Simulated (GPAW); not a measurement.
InAs:

```
CELL_PARAMETERS angstrom
4.31140 0.00000 0.00000
-2.15570 3.73378 0.00000
0.00000 0.00000 7.08879
ATOMIC_POSITIONS crystal
In 0.33333 0.66667 0.00059
In 0.66667 0.33333 0.50059
As 0.33333 0.66667 0.37491
As 0.66667 0.33333 0.87491
```

Measurements of this composition are mostly on another form, of space group No. 216.

| Item | Value |
| --- | --- |
| Program | GPAW 26.7.0 |
| Task | relaxation of cell and atoms |
| Functional | OLYP |
| Dispersion | D3(BJ) |
| Potentials or basis | PAW data sets generated in the run's folder for this functional |
| Cutoff | 600 eV |
| Basis | pw |
| k mesh | 5 × 5 × 3 |
| Occupations | fermi-dirac, width 0.05 eV |
| Spin | no spin polarisation |

At the start: pressure -2.7 GPa; volume 28.53 Å³/atom.

Task: Where does the relaxation end?

Result: Over 6 steps the energy falls by 13.2 meV/atom and the volume is 27.03 Å³/atom (-5.3 %); space group P6_3mc (No. 186, to 0.05 Å).

The path:
| step | energy change (eV) | largest force (eV/Å) | pressure (GPa) | volume (Å³) |
| --- | --- | --- | --- | --- |
| 1 | 0.0000 | 0.0184 | -2.68 | 114.11 |
| 2 | -0.0093 | 0.0139 | -2.46 | 113.53 |
| 3 | -0.0523 | 0.0269 | 0.28 | 107.63 |
| 4 | -0.0529 | 0.0164 | -0.03 | 108.19 |
| 5 | -0.0529 | 0.0123 | -0.01 | 108.15 |
| 6 | -0.0529 | 0.0032 | 0.01 | 108.12 |

Final structure:
```cif
data_structure
_symmetry_space_group_name_H-M 'P 1'
_symmetry_Int_Tables_number 1
_cell_length_a 4.2357
_cell_length_b 4.2357
_cell_length_c 6.9586
_cell_angle_alpha 90.000
_cell_angle_beta 90.000
_cell_angle_gamma 120.000
_cell_volume 108.12
loop_
_atom_site_label
_atom_site_type_symbol
_atom_site_fract_x
_atom_site_fract_y
_atom_site_fract_z
_atom_site_occupancy
In1 In 0.33333 0.66667 0.00077 1
In2 In 0.66667 0.33333 0.50077 1
As1 As 0.33333 0.66667 0.37473 1
As2 As 0.66667 0.33333 0.87473 1
```

Caveat: the real-space grid changes only in steps as the cell moves.

Time and hardware: the OLYP+D3(BJ) cell relaxation behind this (4 atoms in its input) took 1.8 min (wall time) on one thread of Arm Neoverse V2. The host was shared with other jobs, which can slow a run.
